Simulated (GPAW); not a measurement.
## AgBr: relaxation of cell and atoms with PBEsol+D3(BJ)

The system is AgBr.

```
Ag Br
1.0
     0.00000    2.87015    2.87015
     2.87015    0.00000    2.87015
     2.87015    2.87015    0.00000
Ag Br
1 1
Cartesian
  0.0000 0.0000 0.0000
  2.8702 2.8702 2.8702
```

```yaml
Program: GPAW 26.7.0
Task: relaxation of cell and atoms
Functional: PBEsol
Dispersion: D3(BJ)
Potentials_or_basis: PAW data sets generated in the run's folder for this functional
Cutoff: 600 eV
Basis: pw
k_mesh: 8 × 8 × 8
Occupations: fermi-dirac, width 0.05 eV
Spin: no spin polarisation
Target_pressure: 2 GPa
Maxiter: 150
Optimizer: FIRE
Fmax: 0.05 eV/Å
Max_steps: 40
Target_pressure: 2 GPa
Convergence: density=1e-05 forces=0.0001
```

```yaml
Relaxed_volume: 21.28 Å³/atom
Relaxed_cell: a = 3.919 Å, b = 3.919 Å, c = 3.919 Å, α = 60.00°, β = 60.00°, γ = 60.00°
Space_group_after_relaxing_to_0.05_Å: Fm-3m (No. 225)
Energy_change_on_relaxing_the_enthalpy_is_what_falls: -15.8 meV/atom
Ionic_steps: 5
Pressure_after_relaxing: 2.1 GPa
Band_gap_on_the_k_mesh: 0.49 eV, indirect (least direct gap 2.87 eV)
Dispersion_energy_per_atom: -0.354 eV
```

Step by step:
```csv
step,energy change (eV),largest force (eV/Å),pressure (GPa),volume (Å³)
1,0.0000,0.0000,-3.62,47.29
2,-0.0122,0.0000,-3.11,46.70
3,-0.0297,0.0000,-2.02,45.61
4,-0.0403,0.0000,-0.29,44.17
5,-0.0317,0.0000,2.10,42.57
```

Final structure:
```
Ag Br
1.0
     0.00000    2.77129    2.77129
     2.77129    0.00000    2.77129
     2.77129    2.77129    0.00000
Ag Br
1 1
Direct
  0.00000 0.00000 0.00000
  0.50000 0.50000 0.50000
```

Levels at points of the mesh, in eV from the valence-band top:
| k point | band 9 | band 10 | band 11 | band 12 | band 13 | band 14 | band 15 | band 16 |
| --- | --- | --- | --- | --- | --- | --- | --- | --- |
| (0.00, 0.00, 0.00) | -3.33 | -2.38 | -2.38 | -2.38 | 0.49 | 9.79 | 9.79 | 9.79 |
| (0.50, 0.50, 0.00) | -3.12 | -2.79 | -2.79 | -2.60 | 1.20 | 6.72 | 9.33 | 11.46 |
| (0.50, 0.50, 0.50) | -2.93 | -2.53 | 0.00 | 0.00 | 3.20 | 6.38 | 6.38 | 7.16 |

Wall time 110 s on 1 thread of Arm Neoverse V1 (shared host), peak memory 0.23 GiB.

Caveat: the real-space grid changes only in steps as the cell moves. A k mesh can miss the band edges.
